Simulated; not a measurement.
**YAlGe: levels along high-symmetry lines**

```yaml
crystal:
  lattice:
    - [2.02520, -5.22000, 0.00000]
    - [2.02520, 5.22000, 0.00000]
    - [0.00000, 0.00000, 5.76460]
  atoms:
    - { symbol: Y, position: [0.69010, 0.30990, 0.75000] }
    - { symbol: Y, position: [0.30990, 0.69010, 0.25000] }
    - { symbol: Al, position: [0.00000, 0.00000, 0.50000] }
    - { symbol: Al, position: [0.00000, 0.00000, 0.00000] }
    - { symbol: Ge, position: [0.39420, 0.60580, 0.75000] }
    - { symbol: Ge, position: [0.60580, 0.39420, 0.25000] }
```

Atom numbers follow the list: Y1, Y2, Al3, Al4, Ge5, Ge6.

The cell is COD entry 9007848, as deposited and not checked against the literature; nothing was relaxed.

Computed with DFT, PBE, all-electron LAPW, scalar-relativistic.

Sampling and basis: a Γ-centred 9×9×6 k mesh, Fermi–Dirac smearing of 0.03 eV, basis error target 1 meV/atom, no spin polarisation.

Points in fractions of the reciprocal vectors of this cell: Γ (0, 0, 0), Y (-0.5, 0.5, 0), C0 (-0.288, 0.712, 0), Σ0 (0.288, 0.288, 0), Z (0, 0, 0.5), A0 (0.288, 0.288, 0.5), E0 (-0.288, 0.712, 0.5), T (-0.5, 0.5, 0.5). The path joins them by straight lines in the order Γ–Y–C0–Σ0–Γ–Z–A0–E0–T; legs that retrace an earlier one aren't tabulated. Energies are in eV from the Fermi level.

Task: List the levels at T between -14 and 3.5 eV.

Result: -9.47 (×2), -5.60 (×2), -1.76 (×2), -1.47 (×2), -0.36 (×2), 1.25 (×2), 1.28 (×2), 1.98 (×2), 3.07 (×2), 3.36 (×2).

Task: List the levels at C0 between -14 and 3.5 eV.

Result: -9.28, -8.03, -7.07, -4.14, -3.82, -2.81, -2.60, -2.55, -1.28, -1.04, 0.30, 0.45, 2.25, 2.87, 3.12.

Task: List the levels at Σ0 between -14 and 3.5 eV.

Result: -9.28, -8.03, -7.07, -4.14, -3.82, -2.81, -2.60, -2.55, -1.28, -1.04, 0.30, 0.45, 2.25, 2.87, 3.12.

Task: What is the band gap?

Result: none: bands cross the Fermi level, a metal.

The run behind this (6 atoms in its input) took 2.4 min of wall time on 2 threads (processor not recorded). The command was `dft run input.yaml --threads 2 --pin off --max-ram 6144MiB --backend cpu --events-out ev --progress --plain --runs-dir out`. The program was a development build.
